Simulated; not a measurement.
**PdF$_{2}$: frozen-core PAW against all-electron methods**

```
CELL_PARAMETERS angstrom
4.93100 0.00000 0.00000
0.00000 4.93100 0.00000
0.00000 0.00000 3.36700
ATOMIC_POSITIONS crystal
Pd 0.00000 0.00000 0.00000
Pd 0.50000 0.50000 0.50000
F 0.30200 0.30200 0.00000
F 0.19800 0.80200 0.50000
F 0.69800 0.69800 0.00000
F 0.80200 0.19800 0.50000
```

Atom numbers follow the list: Pd1, Pd2, F3, F4, F5, F6.

The cell is COD entry 9009078, as deposited and not checked against the literature; nothing was relaxed.

Spin polarisation is left out, and whether a magnetic state lies lower isn't shown here.

Levels of theory: DFT, PBE, PAW with the program's default frozen-core files, scalar-relativistic; DFT, PBE, all-electron PAW with datasets made for the crystal, scalar-relativistic; DFT, PBE, all-electron LAPW, scalar-relativistic.

For PAW: a Γ-centred 6×6×8 k mesh, Fermi–Dirac smearing of 0.08 eV, cutoff 420 eV, no spin polarisation. The crystal-made all-electron datasets (AE datasets) take a cutoff of 440 eV at this cell. LAPW targets a basis error of 1 meV/atom. The runs share mesh, smearing and spin set-up. Plane-wave (PAW) pressures include the program's estimate of the Pulay term.

Stress and pressure are positive in compression.

No spin–orbit coupling: at heavy atoms the gradients can be off by tens of per cent for that reason.

In a metal, gradients converge slowly with the k mesh: the values move by tens of per cent from one mesh to another, at times in sign, so only the comparison on one mesh counts.

Levels count from the Fermi level.

```json
{"quantity": "pressure (GPa)", "PAW": "4.87", "AE datasets": "4.90", "LAPW": "4.90"}
{"quantity": "stress xx (GPa)", "PAW": "3.99", "AE datasets": "4.02", "LAPW": "4.01"}
{"quantity": "stress zz (GPa)", "PAW": "6.63", "AE datasets": "6.66", "LAPW": "6.66"}
{"quantity": "force on F3, y (eV/Å)", "PAW": "-0.024", "AE datasets": "-0.025", "LAPW": "-0.025"}
{"quantity": "highest filled level at Γ (eV)", "PAW": "-0.751", "AE datasets": "-0.752", "LAPW": "-0.752"}
{"quantity": "lowest empty level at Γ (eV)", "PAW": "0.370", "AE datasets": "0.370", "LAPW": "0.370"}
{"quantity": "highest filled level at Z (eV)", "PAW": "-0.079", "AE datasets": "-0.079", "LAPW": "-0.079"}
{"quantity": "lowest empty level at Z (eV)", "PAW": "6.764", "AE datasets": "6.769", "LAPW": "6.769"}
{"quantity": "highest filled level at X (eV)", "PAW": "-1.289", "AE datasets": "-1.290", "LAPW": "-1.290"}
{"quantity": "lowest empty level at X (eV)", "PAW": "0.019", "AE datasets": "0.020", "LAPW": "0.020"}
{"quantity": "field gradient Vzz at Pd1 (10²¹ V/m²)", "PAW": "-4.60", "AE datasets": "-4.87", "LAPW": "–"}
{"quantity": "field gradient Vzz at F3 (10²¹ V/m²)", "PAW": "-14.86", "AE datasets": "-14.78", "LAPW": "–"}
```

PAW's pressure differs from the LAPW value by -0.03 GPa.

Time and hardware: 3 timed runs behind this (inputs of 6 atoms) took 23 to 86 s of wall time each, on 2 threads (processor not recorded). The program was a development build.
